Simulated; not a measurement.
# ZnCdSe2: the effect of functional

Crystal: ZnCdSe2.

```xyz
4
Lattice="4.1505 0.0000 0.0000 0.0000 4.1505 0.0000 0.0000 0.0000 5.9620" Properties=species:S:1:pos:R:3 pbc="T T T"
Cd    0.0000    0.0000    0.0000
Se    2.0752    0.0000    1.6331
Se    0.0000    2.0752    4.3289
Zn    2.0752    2.0752    2.9810
```

The cell comes from a database or a generator and needn't be the stable form of this composition.

Alike in all runs:

```yaml
Program: an electronic-structure code
Task: band structure
Potentials_or_basis: all-electron LAPW, scalar-relativistic
Cutoff: 280 eV (chosen from the basis error)
Basis_error_allowed: 0.002 eV/atom
k_mesh: 7 × 7 × 5
Occupations: fermi-dirac, width 0.05 eV
Spin: no spin polarisation
```

| functional | gap on the mesh (eV) | pressure (GPa) | largest force (eV/Å) |
| --- | --- | --- | --- |
| PBE | 0.78 | 1.7 | 0.03 |
| LDA | ? | ? | ? |
| PBEsol | 0.66 | -1.2 | 0.05 |
| r2SCAN | 1.31 | -0.1 | 0.01 |

Task: What does the run with functional LDA give?

Result: gap on the mesh 0.52 eV; pressure -3.3 GPa; largest force 0.07 eV/Å.

Wall times with 4 atoms in the input: PBE band structure, 45 s; PBEsol band structure, 49 s; LDA band structure, 54 s; r2SCAN band structure, 55 s. They ran on 2 threads of Intel Xeon at 2.7 GHz. Each time covers all that its run computed. The hosts were shared, and the program was a development build.
